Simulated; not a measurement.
Structure: a 14-atom cell of CaAlF5 (C2/c) from a materials database, at its r2SCAN minimum. The symmetry is C2/c (No. 15, monoclinic); conventional cell a = 8.722 Å, b = 6.310 Å, c = 7.324 Å, β = 115.0°, 13.05 Å³ an atom. Around Ca lie 7 F at 2.21–2.49 Å; around Al lie 6 F at 1.76–1.87 Å; around F lie 1 Al at 1.76 Å and 1 Ca at 2.21 Å; around F lie 2 Al at 1.87 Å and 1 Ca at 2.49 Å; around F lie 1 Al at 1.81 Å and 2 Ca at 2.29–2.34 Å.

```cif
data_structure
_symmetry_space_group_name_H-M 'P 1'
_symmetry_Int_Tables_number 1
_cell_length_a 5.3827
_cell_length_b 5.3827
_cell_length_c 7.3242
_cell_angle_alpha 109.986
_cell_angle_beta 109.986
_cell_angle_gamma 71.771
_cell_volume 182.74
loop_
_atom_site_label
_atom_site_type_symbol
_atom_site_fract_x
_atom_site_fract_y
_atom_site_fract_z
_atom_site_occupancy
Ca1 Ca 0.54484 0.45516 0.25000 1
Ca2 Ca 0.45516 0.54484 0.75000 1
Al1 Al 0.00000 0.00000 0.50000 1
Al2 Al 0.00000 0.00000 0.00000 1
F1 F 0.20284 0.24094 0.61394 1
F2 F 0.75906 0.79716 0.88606 1
F3 F 0.79716 0.75906 0.38606 1
F4 F 0.24094 0.20284 0.11394 1
F5 F 0.05985 0.94015 0.75000 1
F6 F 0.94015 0.05985 0.25000 1
F7 F 0.27117 0.70390 0.02739 1
F8 F 0.29610 0.72883 0.47261 1
F9 F 0.72883 0.29610 0.97261 1
F10 F 0.70390 0.27117 0.52739 1
```

4 runs of a PAW code on this cell differ in the functional (and in the settings that go with it). Levels are in eV from each run's valence top; v1 is the last filled band, c1 the first empty one.

Run A, mean stress +0.8 GPa (compression positive):
```
point     v4     v3     v2     v1     c1     c2
    Γ  -0.34  -0.23  -0.12   0.00   9.63  11.69
    C  -0.47  -0.37  -0.22  -0.16  11.70  11.75
   Y₂  -0.48  -0.40  -0.23  -0.15  11.70  11.72
   M₂  -0.38  -0.38  -0.28  -0.28  11.77  11.77
    D  -0.42  -0.42  -0.22  -0.22  11.80  11.80
    A  -0.40  -0.40  -0.07  -0.07  10.94  10.94
```

Run B, mean stress +0.8 GPa (compression positive):
```
point     v4     v3     v2     v1     c1     c2
    Γ  -0.34  -0.23  -0.12   0.00  10.41  12.50
    C  -0.47  -0.37  -0.22  -0.16  12.50  12.55
   Y₂  -0.48  -0.40  -0.23  -0.15  12.51  12.51
   M₂  -0.38  -0.38  -0.28  -0.28  12.57  12.57
    D  -0.42  -0.42  -0.23  -0.23  12.60  12.60
    A  -0.40  -0.40  -0.07  -0.07  11.72  11.72
```

Run C, mean stress +3.9 GPa (compression positive):
```
point     v4     v3     v2     v1    c1    c2
    Γ  -0.35  -0.22  -0.11   0.00  7.41  9.06
    C  -0.47  -0.36  -0.22  -0.15  9.06  9.11
   Y₂  -0.47  -0.39  -0.22  -0.14  9.07  9.09
   M₂  -0.37  -0.37  -0.27  -0.27  9.18  9.18
    D  -0.41  -0.41  -0.22  -0.22  9.18  9.18
    A  -0.38  -0.38  -0.06  -0.06  8.68  8.68
```

Run D, mean stress 0.0 GPa (compression positive):
```
point     v4     v3     v2     v1     c1     c2
    Γ  -0.34  -0.23  -0.11   0.00   8.21   9.89
    C  -0.47  -0.35  -0.22  -0.15   9.90   9.93
   Y₂  -0.47  -0.39  -0.23  -0.14   9.90   9.91
   M₂  -0.38  -0.38  -0.27  -0.27  10.01  10.01
    D  -0.41  -0.41  -0.22  -0.22  10.00  10.00
    A  -0.39  -0.39  -0.06  -0.06   9.47   9.47
```

**Question.** Match the runs to PBE, r2SCAN, HSE06, PBE0.

**Answer.** A is HSE06, B is PBE0, C is PBE, D is r2SCAN. In order of the gap: PBE 7.41, r2SCAN 8.21, HSE06 9.63, PBE0 10.41 eV. The stress vanishes for r2SCAN, which relaxed the cell.

The values are computed, spin-unpolarised, and not measurements.

The program warns that its thresholds are loose for a hybrid's stress.

The meshes of the hybrids are coarse, so their gaps aren't converged to the digits shown.

Wall times with 14 atoms in the input: r2SCAN single point, 7 s; PBE band structure, 8.1 s; PBE relaxation, 16 s; r2SCAN relaxation, 17 s; PBE0 single point, 41 s; HSE06 single point, 48 s. They ran on one NVIDIA H100 GPU, with 2 threads of AMD EPYC 7R13 (Zen 3). This isn't a like-for-like benchmark. The hosts were shared, so the times are rough. The program was a development build.
